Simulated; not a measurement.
Sensitivity of the gradients in Cs to the input

Cell: a Materials Project structure (computed, not necessarily an observed phase), atoms as given.

```
Cs
1.0
    -2.55385    2.55385    9.59607
     2.55385   -2.55385    9.59607
     2.55385    2.55385   -9.59607
Cs
2
Direct
  0.25000 0.75000 0.50000
  0.50000 0.50000 0.00000
```

Sites (sets of like atoms) are named by element and the number of their first atom in this list.

Reference run. Method: Kohn–Sham DFT, PBE, plane waves and PAW, scalar-relativistic, 420 eV cutoff, Γ-centred 8×8×8 k-points, Fermi–Dirac smearing 0.05 eV.

(1) The input is changed as follows: `kpoints.mp_grid.grid`: [8, 8, 8] → [6, 6, 6]. What happens to V_zz (10²¹ V/m²) and η?

Answers

(1) 

| site | atom | V_zz reference | η reference | V_zz changed | η changed |
| --- | --- | --- | --- | --- | --- |
| Cs | 1 | -0.52 | 0.00 | -0.60 | 0.00 |

The largest change of V_zz is on Cs, from -0.52 to -0.60. SCF iterations: 7 and 7. In the changed run the k-mesh is coarser than the standard one, so its values aren't converged ones.

On the reference run: The run finds no gap above 0.1 eV (a metal, or nearly one), so the gradients can move by 10 % or more with the k-mesh. Without spin–orbit coupling (the program notes it for Cs) the gradients can shift by some per cent, and by up to a factor of two, as the program warns.

Run times: of two timed runs behind this (inputs of 2 atoms), the shorter needed 7 s of wall time and the longer 13 s, on one thread of Intel Xeon Platinum 8375C (Ice Lake). Launch command: `dft run input.yaml --threads 1 --pin off --max-ram 2560MiB --backend cpu --events-out ev --progress --plain --runs-dir out`. The hosts were shared, so the times are rough. The program was a development build.
